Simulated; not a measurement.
**AlGaN2: where the heat goes in a short trajectory**

Theory: DFT PBE, scalar-relativistic, plane waves, PAW. Cutoff 420 eV, shifted (0.5, 0.5, 0.5 steps) 2×2×2 k-points, Fermi–Dirac smearing of 0.026 eV. The mesh is coarse. No spin polarisation.

32 atoms start on the lattice sites below (V = 358.4 Å³, 1.00 times the source cell's; static pressure 0.03 GPa, largest force component 0.00 eV/Å) with velocities drawn for 300 K; Langevin thermostat aiming at the same temperature, fixed cell, 82 steps of 2 fs.

```xyz
32
Lattice="0.0000 -6.3365 4.4631 0.0000 6.3365 4.4631 -6.3365 0.0000 -4.4631" Properties=species:S:1:pos:R:3 pbc="T T T"
Al   -1.5841   -1.5841    2.2316
Al   -1.5841    1.5841    2.2316
Al   -1.5841   -4.7524    2.2316
Al   -1.5841    4.7524    2.2316
Al   -4.7524   -1.5841    2.2316
Al   -4.7524    1.5841   -2.2316
Al   -4.7524    1.5841    2.2316
Al   -4.7524   -1.5841   -2.2316
Ga    0.0000   -3.1683    4.4631
Ga    0.0000    0.0000    4.4631
Ga    0.0000    0.0000    0.0000
Ga    0.0000    3.1683    4.4631
Ga   -3.1683    3.1683    0.0000
Ga   -3.1683    0.0000    0.0000
Ga   -3.1683    0.0000    4.4631
Ga   -3.1683   -3.1683    0.0000
N    -1.5841   -3.1683    3.2950
N    -1.5841    0.0000    3.2950
N    -1.5841    0.0000    7.7582
N    -1.5841    3.1683    3.2950
N    -4.7524   -3.1683    3.2950
N    -4.7524    0.0000   -1.1681
N    -4.7524    0.0000    3.2950
N    -4.7524    3.1683    3.2950
N    -3.1683   -1.5841    1.1681
N    -3.1683    1.5841    1.1681
N    -3.1683   -4.7524    1.1681
N    -3.1683    4.7524    1.1681
N     0.0000   -1.5841    5.6313
N     0.0000    1.5841    1.1681
N     0.0000    1.5841    5.6313
N     0.0000   -1.5841    1.1681
```

| t (fs) | T (K) | kinetic energy (meV/atom) | potential energy over the first frame (meV/atom) | P with the kinetic part (GPa) |
| --- | --- | --- | --- | --- |
| 0.0 | 291 | 37.6 | 0.0 | 0.39 |
| 10.0 | 150 | 19.3 | 19.8 | 0.73 |
| 20.0 | 211 | 27.3 | 18.4 | 0.64 |
| 30.0 | 196 | 25.3 | 25.1 | 0.81 |
| 40.0 | 178 | 23.0 | 28.5 | 0.87 |
| 50.0 | 226 | 29.2 | 23.5 | 0.79 |
| 60.0 | 194 | 25.1 | 30.7 | 1.00 |
| 70.0 | 203 | 26.3 | 31.3 | 0.91 |
| 80.0 | 255 | 32.9 | 30.1 | 0.83 |
| 90.0 | 212 | 27.3 | 37.1 | 0.96 |
| 100.0 | 280 | 36.2 | 32.1 | 0.95 |
| 110.0 | 306 | 39.5 | 36.8 | 1.24 |
| 120.0 | 327 | 42.3 | 38.1 | 1.26 |
| 130.0 | 334 | 43.1 | 38.2 | 1.11 |
| 140.0 | 255 | 32.9 | 47.0 | 1.29 |
| 150.0 | 380 | 49.1 | 35.4 | 1.22 |
| 160.0 | 307 | 39.7 | 32.8 | 0.99 |

T counts 3N degrees of freedom. Means over every step of the second half, not only the rows shown: T = 299 K, kinetic energy 38.6 meV/atom, potential energy 36.9 meV/atom, P = 1.11 GPa.

**Question.** Does the potential energy follow equipartition for harmonic vibrations?

**Answer.** In a harmonic crystal each vibration holds as much potential as kinetic energy on average; T is counted on all 3N degrees of freedom here, and the thermostat also drives the centre of mass, which has no potential energy, so the share is (N − 1)/N of the kinetic energy, 37.4 meV/atom. The run has 36.9, a ratio of 0.99. That is near one, as for a crystal vibrating about its sites. So short a run gives a rough mean.

**Question.** Split the rise of pressure into the kinetic part and the rest. Can a thermal Grüneisen parameter be estimated?

**Answer.** The program counts the kinetic part as N k_B T/V = 0.37 GPa. The pressure lies 1.08 GPa over the static one in all, so the forces add 0.71 GPa. For a harmonic mode with ω ∝ V^(−γ) and an amplitude that scales with the cell, the forces add (2γ − 2/3)U/V, which needs no equipartition; when U equals the kinetic energy K, this and the kinetic part 2K/(3V) sum to the Mie–Grüneisen γE_th/V. With U = N × 36.9 meV, γ = 1/3 + V ΔP_forces/(2U) = 1.01, for harmonic vibrations a mean over the modes weighted by their potential energy, for uniform scaling of the cell (in a layered or otherwise anisotropic crystal this differs from γ under hydrostatic pressure). Most solids fall between 1 and 3, and tetrahedral, framework and layered ones often lower; anharmonic motion and pressure swings in a cell of 32 atoms make this value uncertain by tenths or more.

Cost: 1 run of about 47 core-minutes (earlier runs that led there not counted), on Intel Xeon Processor @ 2.50GHz (Skylake/Cascade Lake) (shared hosts).

Within the first 10.0 fs the kinetic energy falls from 37.6 to 19.3 meV/atom while the potential energy gains 19.8. Atoms released from their equilibrium sites have only motion to share, and the bonds take up about half of it. The later climb in the sum of the two is mainly heat from the thermostat. That sum is still higher in most late rows than at 100.0 fs, so the near-equal means fit harmonic vibration but don't establish a settled equilibrium.

The positive thermal pressure means that the crystal would tend to expand if the cell were released. Its modest Grüneisen parameter suits a tetrahedral network, where stretching modes stiffen on compression but soft, shear-like bending modes stiffen little or even soften, probably offsetting part of the pressure.

Classical nuclei give every mode its full thermal share, whereas in a real nitride at room temperature the stiff vibrations of the light nitrogen atoms are largely frozen into their ground state. The heat content and thermal pressure found here therefore can't be read directly as experimental values.
